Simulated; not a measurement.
ZrB2: the effect of functional

The system is ZrB2.

```
Zr B
1.0
     3.10529    0.00000    0.00000
    -1.55264    2.68926    0.00000
     0.00000    0.00000    3.46088
Zr B
1 2
Direct
  0.00000 0.00000 0.00000
  0.66667 0.33333 0.50000
  0.33333 0.66667 0.50000
```

The cell isn't the ideal one: volume scaled by 0.94.

Alike in all runs:

```yaml
Program: an electronic-structure code
Task: single point
Potentials_or_basis: all-electron LAPW, scalar-relativistic
Basis_error_allowed: 0.002 eV/atom
k_mesh: 10 × 10 × 8
Occupations: fermi-dirac, width 0.05 eV
Spin: no spin polarisation
```

Problem. One run gave: pressure 7.1 GPa. Which functional did it use?
A. LDA
B. PBEsol
C. r2SCAN

Solution. A.

```csv
functional,cutoff,pressure (GPa)
LDA,269 eV (chosen from the basis error),7.1
PBEsol,266 eV (chosen from the basis error),12.3
r2SCAN,266 eV (chosen from the basis error),18.0
```

Time and hardware: 3 timed runs behind this (inputs of 3 atoms) needed 5.4 to 6.6 s of wall time each, on 2 threads of Arm Neoverse V1 or Arm Neoverse V2. The hosts were shared, so the times are rough. The program was a development build.
